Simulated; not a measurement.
# LiO (P4/mmm) in the unnamed code: notebook

Aim: see how the results for LiO move with the level of theory and the settings. Levels: HSE06, PBE0. Tasks: band structure, single point, equation of state.

Program: the unnamed code. These are calculated values, not measurements. Logs are shortened: lines on timing, memory, paths and dates and some standing lists are left out, and cuts for length are marked.

## Step 1: The crystal as given

Symmetry: P4/mmm, No. 123, tetragonal system. Conventional cell: a = 2.672 Å, b = 2.672 Å, c = 2.132 Å, α = 90.00°, β = 90.00°, γ = 90.00°. O (site symmetry 4/mmm) is surrounded by 2 O at 2.13 Å and 8 Li at 2.17 Å. Around Li (site symmetry 4/mmm) lie 2 Li at 2.13 Å and 8 O at 2.17 Å.

The cell comes from a database or a generator and needn't be the stable form of this composition.

## Step 2: Band structure, HSE06

Contents of input:

```
crystal:
  lattice:
    - [2.671606, 0.0, 0.0]
    - [0.0, 2.671606, 0.0]
    - [0.0, 0.0, 2.131882]
  atoms:
    - { symbol: O, position: [0.5, 0.5, 0.5] }
    - { symbol: Li, position: [0.0, 0.0, 0.0] }
hamiltonian:
  xc: hse06
  pseudopotentials: { kind: paw }
kpoints:
  mp_grid: { grid: [8, 8, 8] }
  band_path:
    path:
      - [[0.0, 0.0, 0.0], [0.0, 0.5, 0.0], [0.5, 0.5, 0.0], [0.0, 0.0, 0.0], [0.0, 0.0, 0.5], [0.0, 0.5, 0.5], [0.5, 0.5, 0.5], [0.0, 0.0, 0.5]]
      - [[0.0, 0.5, 0.0], [0.0, 0.5, 0.5]]
      - [[0.5, 0.5, 0.0], [0.5, 0.5, 0.5]]
    npoints: 4
scf:
  occupations: { method: fermi_dirac, width: 0.05 }
  n_extra_bands: 6
output:
  forces: true
  stress: true
  eigenvalues: true
  fatbands: false
```

Potentials or basis: unnamed-code PAW.

The program printed:

```text
Warning: output.stress: scf.convergence.dr2_threshold = 1e-7 eV (the SCF's general default) is looser than the 2e-10 eV advised for a printed stress (1e-10 eV for each atom of the cell: 2). What an SCF threshold leaves in a stress goes as its square root, and in the free energy as the threshold itself, and one threshold admits the most on a small cell: of the crystals measured, under no hybrid functional and no lock of the moments, on runs that ended without the residual-converged pass, on stresses that held no estimate of that error, the worst erred by over 100 MPa in a component at 1e-7 eV an atom and by under 5 at 1e-10. Set scf.convergence.dr2_threshold to 2e-10 eV or tighter. The threshold is an SCF's pass mark: one that does not reach it within its budget of iterations ends unconverged, or closes short of it on a stop that the run arms, and scf.convergence.dr2_threshold's page says what that costs each kind of run
Warning: output.stress: scf.exx.energy_threshold = 1e-6 eV is looser than the 2e-8 eV advised for a stress under a hybrid functional (1e-8 eV for each atom of the cell: 2). Every SCF of the exchange loop can meet its threshold on dr2 while the loop round them stops early: no threshold on dr2 bounds what that leaves in the stress. Set scf.exx.energy_threshold to 2e-8 eV or tighter. The threshold is the loop's pass mark: a loop that does not reach it within its budget of cycles ends unconverged, and scf.exx.energy_threshold's page has the law
scf.n_extra_bands = 6 over 5 filled bands (N_el = 9.0): the run solves 11 bands
GPUs: using 1 of 1 available (devices: 1).
Engine: dft, x86_64-unknown-linux-gnu
Pseudopotentials: kind: paw
Pseudopotential: O, paw, valence charge 6, recommended cutoff 420 eV (normal), O.paw
Pseudopotential: Li, paw, valence charge 3, recommended cutoff 420 eV (normal), Li.paw
Functional definition: HSE06
  parameter a = 0.25
  parameter omega = 0.11/bohr
  exchange = pbe_x - a*pbe_x_sr(omega) + a*exact_x_sr(omega)
  correlation = pbe_c
device memory: the entry about to start is reckoned to put 0.6 GiB on a device that reports 60.1 GiB free (of which the cap on the GPU budget leaves the run 18.0 GiB)
GPU FFT provider: cuFFT
GPU libraries: cuBLAS 13.8.2, cuFFT 12.4.0, cuSOLVER 12.3.4
Crystal: 2 atoms, lattice volume = 15.216 Å³
Basis set: ecut = 420 eV, 315 PW (Γ), exchange–correlation on 36×36×30 points (8 copies of the dense FFT grid, shifted against one another)
Bands: 11, of which v1, the nominal top of the filled ones, is band 5 counted from 1 (4 counted from 0)
Symmetry: 16 space group operations
Space group: P4/mmm (ITA 123), of the structure as read, at distance tolerance 2.5e-5 Å
k-points: 75 of 512
Non-local potential: O, projectors of the file, l = 0: 2, l = 1: 2, l = 2: 1
Non-local potential: Li, projectors of the file, l = 0: 3, l = 1: 2, l = 2: 1
PAW form: soft (Blöchl's): semilocal exchange-correlation on the pseudo side does not see the compensation charge
PAW frozen core: O, regenerated for the run's functional, and the local potential with it (the file was generated under x = pbe(κ = 0.804, μ = 0.2195149727645171), c = pbe(β = 0.06672455060314922))
PAW one-centre angular grid: O, 110 points (default); XC on 96 Gauss nodes
PAW one-centre angular grid: Li, 110 points (default); XC on 96 Gauss nodes
Initial density: superposition of atomic densities (neutral atoms: chi_scale 0, normalization atom), corrected by the library's trained network
Initial wavefunctions: pseudopotential atomic-orbital guess
GPU buffer pool allocated for 4860 grid points (all kernels)
GPU transforms: local potential and band sums: pruned to the plane-wave sphere, on 18×18×15
Functional: x = pbe(κ = 0.804, μ = 0.2195149727645171), c = pbe(β = 0.06672455060314922), warm-up for x = pbe(κ = 0.804, μ = 0.2195149727645171) + 0.25 (exact − pbe) at short range (hse, ω = 0.20786987370883472 Å⁻¹), c = pbe(β = 0.06672455060314922); HSE06 as pw.x's `hse` composes it (authors' and Libxc's form: `xc: wpbeh`)
SCF iter   1: F=—  HF=-771.737712 eV  |F-HF|=—  |Δ(HF+E_count)|=         —  Δρ=1.17e-2  dr2=4.61e-3  ethr=1.77e-3  ⟨swp⟩=5.9  Hψ=3707  notcnv=0
preconditioner: auto → none  [metal: Δε(μ)=0.032 eV  Ē_g=23.904 eV  σ=0.050 eV  W_gap=0.16  n_scr=4 (ndim 8)  ℏωp=25.2 eV  f_vac=0.000  D(μ)=0.71/eV (n_scr^D=4)  sad-step TF]
[... 33 lines left out ...]
Frozen-core exchange: fock
SCF iter   1: F=—  HF=-771.020074 eV  |F-HF|=—  |Δ(HF+E_count)|=         —  Δρ=1.45e-4  dr2=1.21e-6  ethr=4.51e-7  ⟨swp⟩=4.0  Hψ=2303  notcnv=0
preconditioner: auto → none  [metal: Δε(μ)=0.026 eV  Ē_g=26.440 eV  σ=0.050 eV  W_gap=0.13  n_scr=4 (ndim 8)  ℏωp=25.2 eV  f_vac=0.000  D(μ)=0.62/eV (n_scr^D=4)]
SCF iter   2: F=—  HF=-771.020073 eV  |F-HF|=—  |Δ(HF+E_count)|=   4.10e-7  Δρ=2.35e-5  dr2=4.86e-8  ethr=1.30e-8  ⟨swp⟩=3.0  Hψ=1343  notcnv=0
SCF iter   3: F=-771.020073 eV  HF=-771.020073 eV  |F-HF|=3.33e-9  |Δ(HF+E_count)|=   3.16e-7  Δρ=1.02e-5  dr2=5.60e-9  ethr=1.66e-10  ⟨swp⟩=4.1  Hψ=1796  notcnv=0  defer=1
SCF 3 converged in 3 iterations: F = -771.020073 eV  dr2 = 5.60e-9
  Residual-converged pass: ⟨swp⟩=2.0  Hψ=1120  notcnv=0  max |occ|·‖R‖ = 2.4e-6 eV (tolerance 2.4e-6 eV)  dr2=5.60e-9  dr2_onsite=2.20e-9  max |Δocc| = 6.8e-13
hybrid outer 2: dexx = +4.120e-7 eV, tail = 1.88e-8 eV, Δε = 3.43e-3 eV (about 1.62e-4 eV left of the loop's levels)
device memory: the entry about to start is reckoned to put 0.3 GiB on a device that reports 67.6 GiB free (of which the cap on the GPU budget leaves the run 18.0 GiB)
NSCF: frozen V_eff on 39 k-points, pencils in batches of 32, up to order 52
hybrid SCF converged: 2 outer / 8 inner (+6 warm-up), last move |dexx| = 4.12e-7 eV, tail = 1.88e-8 eV
Stability not checked: this state was not tested for a lower state beside it, because the functional holds exact exchange (a hybrid, or Hartree-Fock), whose exchange loop this test does not read (fock_operator; see scf.lower_state_search)
Free energy (F): -771.020074 eV
Frozen-core exchange: fock
Harris-Foulkes:  -771.020074 eV  (|F-HF|=3.33e-9)
Internal energy: -771.015191 eV  (E = F + TS)
E sigma→0 (E₀):  -771.017632 eV
Entropy (-TS):   -0.004883 eV (-2.441 meV/atom)
Fermi energy:    3.385639 eV
--- Per-component energies (eV) ---
  E_band       = -111.520384
  E_kinetic    = 195.222831
  E_local      = -384.954595  (includes V_loc(G=0)·N_el)
  E_nonlocal   = 13.968530
  E_hartree    = 119.295416
  E_xc         = -68.075639
  E_vxc        = -86.189640  (∫ρ·V_xc dr)
  E_exx        = -29.813819  (= α·E_x^exact, valence–valence)
  E_paw        = -163.941984  (= ΣΔE_a)
  E_vpaw       = -28.533629  (= ΣTr[D̂ρ^β])
  E_aug_tail   = 0.002228  (compensation charges beyond the density's cutoff)
  E_ewald      = -452.691499
  E_core_change = -0.026660  (= ΣΔE_core)
  E_smearing   = -0.004883  (= −TS)
  E_closure    = -0.000000  (closes the sum)
  Σ components = -771.020074   (vs F -771.020074, Δ=0.00e0)
--- Forces (eV/Å), atoms counted from 1 ---
  atom   1  O      0.00000000     0.00000000     0.00000000
  atom   2  Li     0.00000000     0.00000000     0.00000000
  max |Σ_I F_I| component: 1.28e-29 eV/Å
--- Stress (GPa, compression-positive) ---
       -3.473235       0.000000       0.000000
        0.000000      -3.473235       0.000000
        0.000000       0.000000     -14.761050
  P = ⅓ Tr σ = -7.2358 GPa (-72.358 kbar)
--- Band table (eV; the first three rows and the last of 75) ---
  k-point 0: bands = ["-43.0360", "-16.7469", "1.7657", "1.7657", "6.9427", "13.6290", "19.8638", "24.5326", "24.5326", "27.2994", "32.4306"]
  k-point 1: bands = ["-43.0052", "-16.4558", "2.0052", "2.0052", "5.3651", "13.7837", "20.3907", "24.5862", "24.5862", "25.8556", "35.0342"]
  k-point 2: bands = ["-42.9302", "-15.6582", "2.0644", "2.6386", "2.6386", "13.9015", "21.9676", "23.8801", "24.5621", "24.5621", "38.2783"]
  k-point 74: bands = ["-42.7745", "-12.8256", "-0.7555", "1.3003", "1.3003", "14.1345", "15.5671", "15.5671", "29.8157", "29.8157", "31.2183"]
```

Run time: 30 s. Hardware: 1 × NVIDIA H100 80GB HBM3 with 2 threads of AMD EPYC 7R13 (Zen 3), shared host; peak memory 1.9 GiB.

What came out:

```yaml
Free_energy: -771.0201 eV
Pressure: -7.2 GPa
Band_gap_on_the_k_mesh: none (metal or under the smearing width)
```

Levels at the corners of the path, in eV from the Fermi level:
```tsv
point	band 1	band 2	band 3	band 4	band 5	band 6	band 7	band 8	band 9
Γ	-46.42	-20.13	-1.62	-1.62	3.56	10.24	16.48	21.15	21.15
X	-46.38	-19.56	-5.18	-0.97	3.80	11.19	16.45	17.81	26.70
M	-46.35	-18.73	-5.05	-5.05	3.99	13.10	16.45	16.45	26.20
Γ	-46.42	-20.13	-1.62	-1.62	3.56	10.24	16.48	21.15	21.15
Z	-46.21	-17.54	-5.49	0.32	0.32	10.37	18.91	20.56	20.56
R	-46.18	-16.81	-5.11	-3.30	0.79	14.46	14.51	17.50	21.00
A	-46.16	-16.21	-4.14	-2.09	-2.09	10.75	12.18	12.18	26.43
Z	-46.21	-17.54	-5.49	0.32	0.32	10.37	18.91	20.56	20.56
X	-46.38	-19.56	-5.18	-0.97	3.80	11.19	16.45	17.81	26.70
R	-46.18	-16.81	-5.11	-3.30	0.79	14.46	14.51	17.50	21.00
M	-46.35	-18.73	-5.05	-5.05	3.99	13.10	16.45	16.45	26.20
A	-46.16	-16.21	-4.14	-2.09	-2.09	10.75	12.18	12.18	26.43
```

Caveat: the k mesh is coarse (spacing up to 0.37 Å⁻¹), so the values aren't converged, least of all with exact exchange; the pressure holds a Pulay correction of +0.6 GPa for the finite cutoff; an odd number of electrons without spin polarisation forces a metal; a magnetic or distorted state may lie lower; the PAW data sets come from PBE, with cores solved anew for the run's functional, which leaves a small shift of forces and pressure; the thresholds are loose for stress.

## Step 3: Single point, PBE0, 7.15 Å³/atom (volume scaled by 0.94)

Contents of input:

```
crystal:
  lattice:
    - [2.6170681256, 0.0, 0.0]
    - [0.0, 2.6170681256, 0.0]
    - [0.0, 0.0, 2.0883619926]
  atoms:
    - { symbol: O, position: [0.5, 0.5, 0.5] }
    - { symbol: Li, position: [0.0, 0.0, 0.0] }
hamiltonian:
  xc: pbe0
  pseudopotentials: { kind: paw }
kpoints:
  mp_grid: { grid: [6, 6, 8] }
scf:
  occupations: { method: fermi_dirac, width: 0.05 }
output:
  forces: true
  stress: true
  eigenvalues: true
```

Potentials or basis: unnamed-code PAW.

Run time: 9.2 s. Hardware: 1 × NVIDIA H100 80GB HBM3 with 2 threads of AMD EPYC 7R13 (Zen 3), shared host; peak memory 1.6 GiB.

It converged, with:

```yaml
Free_energy: -771.1466 eV
Pressure: -1.7 GPa
Band_gap_on_the_k_mesh: none (metal or under the smearing width)
```

Caveat: the k mesh is coarse (spacing up to 0.40 Å⁻¹), so the values aren't converged, least of all with exact exchange; the pressure holds a Pulay correction of +0.6 GPa for the finite cutoff; an odd number of electrons without spin polarisation forces a metal; a magnetic or distorted state may lie lower; the PAW data sets come from PBE, with cores solved anew for the run's functional, which leaves a small shift of forces and pressure; the thresholds are loose for stress.

## Step 4: Single point, PBE0, 7.30 Å³/atom (volume scaled by 0.96)

Edit input of step 3 so:

```diff
@@ -2,5 +2,5 @@
   lattice:
-    - [2.6170681256, 0.0, 0.0]
-    - [0.0, 2.6170681256, 0.0]
-    - [0.0, 0.0, 2.0883619926]
+    - [2.63549879, 0.0, 0.0]
+    - [0.0, 2.63549879, 0.0]
+    - [0.0, 0.0, 2.1030692518]
   atoms:
```

Wall time 13 s (1 × NVIDIA H100 80GB HBM3 with 2 threads of AMD EPYC 7R13 (Zen 3), shared host); peak memory 1.7 GiB.

Results (log left out):

* Free energy: -771.1415 eV
* Pressure: -3.9 GPa
* Band gap on the k mesh: none (metal or under the smearing width)

Caveat: the k mesh is coarse (spacing up to 0.40 Å⁻¹), so the values aren't converged, least of all with exact exchange; the pressure holds a Pulay correction of +0.6 GPa for the finite cutoff; an odd number of electrons without spin polarisation forces a metal; a magnetic or distorted state may lie lower; the PAW data sets come from PBE, with cores solved anew for the run's functional, which leaves a small shift of forces and pressure; the thresholds are loose for stress.

## Step 5: Single point, PBE0, 7.46 Å³/atom (volume scaled by 0.98)

Edit input of step 4 so:

```diff
@@ -2,5 +2,5 @@
   lattice:
-    - [2.63549879, 0.0, 0.0]
-    - [0.0, 2.63549879, 0.0]
-    - [0.0, 0.0, 2.1030692518]
+    - [2.6536752181, 0.0, 0.0]
+    - [0.0, 2.6536752181, 0.0]
+    - [0.0, 0.0, 2.117573636]
   atoms:
@@ -19 +19,5 @@
   eigenvalues: true
+  write_density: true
+  write_potential: true
+  elf: true
+  volumetric_format: npy
```

Wall time 9.5 s (1 × NVIDIA H100 80GB HBM3 with 2 threads of AMD EPYC 7R13 (Zen 3), shared host); peak memory 1.7 GiB.

The run converged. Its results:

| Property | Result |
| --- | --- |
| Free energy | -771.1322 eV |
| Pressure | -5.8 GPa |
| Band gap on the k mesh | none (metal or under the smearing width) |

Caveat: the k mesh is coarse (spacing up to 0.39 Å⁻¹), so the values aren't converged, least of all with exact exchange; the pressure holds a Pulay correction of +0.6 GPa for the finite cutoff; an odd number of electrons without spin polarisation forces a metal; a magnetic or distorted state may lie lower; the PAW data sets come from PBE, with cores solved anew for the run's functional, which leaves a small shift of forces and pressure; the thresholds are loose for stress.

## Step 6: Single point, PBE0, 7.61 Å³/atom

Contents of input:

```
crystal:
  lattice:
    - [2.671606, 0.0, 0.0]
    - [0.0, 2.671606, 0.0]
    - [0.0, 0.0, 2.131882]
  atoms:
    - { symbol: O, position: [0.5, 0.5, 0.5] }
    - { symbol: Li, position: [0.0, 0.0, 0.0] }
hamiltonian:
  xc: pbe0
  pseudopotentials: { kind: paw }
kpoints:
  mp_grid: { grid: [6, 6, 8] }
scf:
  occupations: { method: fermi_dirac, width: 0.05 }
output:
  forces: true
  stress: true
  eigenvalues: true
```

Potentials or basis: unnamed-code PAW.

It took 11 s on 1 × NVIDIA H100 80GB HBM3 with 2 threads of AMD EPYC 7R13 (Zen 3), shared host; peak memory 1.8 GiB.

It converged, with:

| Item | Value |
| --- | --- |
| Free energy | -771.1194 eV |
| Pressure | -7.6 GPa |
| Band gap on the k mesh | none (metal or under the smearing width) |

Caveat: the k mesh is coarse (spacing up to 0.39 Å⁻¹), so the values aren't converged, least of all with exact exchange; the pressure holds a Pulay correction of +0.6 GPa for the finite cutoff; an odd number of electrons without spin polarisation forces a metal; a magnetic or distorted state may lie lower; the PAW data sets come from PBE, with cores solved anew for the run's functional, which leaves a small shift of forces and pressure; the thresholds are loose for stress.

## Step 7: Single point, PBE0, 7.76 Å³/atom (volume scaled by 1.02)

Edit input of step 6 so:

```diff
@@ -2,5 +2,5 @@
   lattice:
-    - [2.671606, 0.0, 0.0]
-    - [0.0, 2.671606, 0.0]
-    - [0.0, 0.0, 2.131882]
+    - [2.6892992706, 0.0, 0.0]
+    - [0.0, 2.6892992706, 0.0]
+    - [0.0, 0.0, 2.1460008353]
   atoms:
```

Wall time 8.5 s (1 × NVIDIA H100 80GB HBM3 with 2 threads of AMD EPYC 7R13 (Zen 3), shared host); peak memory 1.7 GiB.

It converged, with:

| Quantity | Value |
| --- | --- |
| Free energy | -771.1034 eV |
| Pressure | -9.1 GPa |
| Band gap on the k mesh | none (metal or under the smearing width) |

Caveat: the k mesh is coarse (spacing up to 0.39 Å⁻¹), so the values aren't converged, least of all with exact exchange; the pressure holds a Pulay correction of +0.6 GPa for the finite cutoff; an odd number of electrons without spin polarisation forces a metal; a magnetic or distorted state may lie lower; the PAW data sets come from PBE, with cores solved anew for the run's functional, which leaves a small shift of forces and pressure; the thresholds are loose for stress.

## Step 8: Single point, PBE0, 7.91 Å³/atom (volume scaled by 1.04)

Edit input of step 7 so:

```diff
@@ -2,5 +2,5 @@
   lattice:
-    - [2.6892992706, 0.0, 0.0]
-    - [0.0, 2.6892992706, 0.0]
-    - [0.0, 0.0, 2.1460008353]
+    - [2.7067627422, 0.0, 0.0]
+    - [0.0, 2.7067627422, 0.0]
+    - [0.0, 0.0, 2.1599362961]
   atoms:
```

It took 9.4 s on 1 × NVIDIA H100 80GB HBM3 with 2 threads of AMD EPYC 7R13 (Zen 3), shared host; peak memory 1.7 GiB.

It converged, with:

```
Free energy            : -771.0848 eV
Pressure               : -10.5 GPa
Band gap on the k mesh : none (metal or under the smearing width)
```

Caveat: the k mesh is coarse (spacing up to 0.39 Å⁻¹), so the values aren't converged, least of all with exact exchange; the pressure holds a Pulay correction of +0.6 GPa for the finite cutoff; an odd number of electrons without spin polarisation forces a metal; a magnetic or distorted state may lie lower; the PAW data sets come from PBE, with cores solved anew for the run's functional, which leaves a small shift of forces and pressure; the thresholds are loose for stress.

## Step 9: Single point, PBE0, 8.06 Å³/atom (volume scaled by 1.06)

Edit input of step 8 so:

```diff
@@ -2,5 +2,5 @@
   lattice:
-    - [2.7067627422, 0.0, 0.0]
-    - [0.0, 2.7067627422, 0.0]
-    - [0.0, 0.0, 2.1599362961]
+    - [2.7240037341, 0.0, 0.0]
+    - [0.0, 2.7240037341, 0.0]
+    - [0.0, 0.0, 2.1736942231]
   atoms:
```

Potentials or basis: unnamed-code PAW.

It took 11 s on 1 × NVIDIA H100 80GB HBM3 with 2 threads of AMD EPYC 7R13 (Zen 3), shared host; peak memory 1.7 GiB.

Results (log left out):

```yaml
Free_energy: -771.0637 eV
Pressure: -11.8 GPa
Band_gap_on_the_k_mesh: none (metal or under the smearing width)
```

Caveat: the k mesh is coarse (spacing up to 0.38 Å⁻¹), so the values aren't converged, least of all with exact exchange; the pressure holds a Pulay correction of +0.5 GPa for the finite cutoff; an odd number of electrons without spin polarisation forces a metal; a magnetic or distorted state may lie lower; the PAW data sets come from PBE, with cores solved anew for the run's functional, which leaves a small shift of forces and pressure; the thresholds are loose for stress.

## Step 10: Equation of state, PBE0

Potentials or basis: unnamed-code PAW.

No new run: the results of the series are fitted here.

What came out:

| Quantity | Value |
| --- | --- |
| Equilibrium volume | 7.06 Å³/atom (rough: see the caveat) |
| Bulk modulus at fixed shape and positions | 122 GPa (rough) |

Energy against volume, from the lowest point:
| volume (Å³/atom) | energy (meV/atom) |
| --- | --- |
| 7.152 | 0.00 |
| 7.304 | 2.59 |
| 7.456 | 7.22 |
| 7.608 | 13.61 |
| 7.760 | 21.60 |
| 7.912 | 30.90 |
| 8.065 | 41.47 |

Caveat: the k mesh is coarse (spacing up to 0.39 Å⁻¹), so the values aren't converged, least of all with exact exchange; the minimum lies near or beyond the end of the volumes run; the cell was scaled at fixed shape and fractional positions, which overstates the stiffness of a crystal with free parameters, most of all of layers and chains; the PAW data sets were made with another functional, which shifts forces and pressure a little.
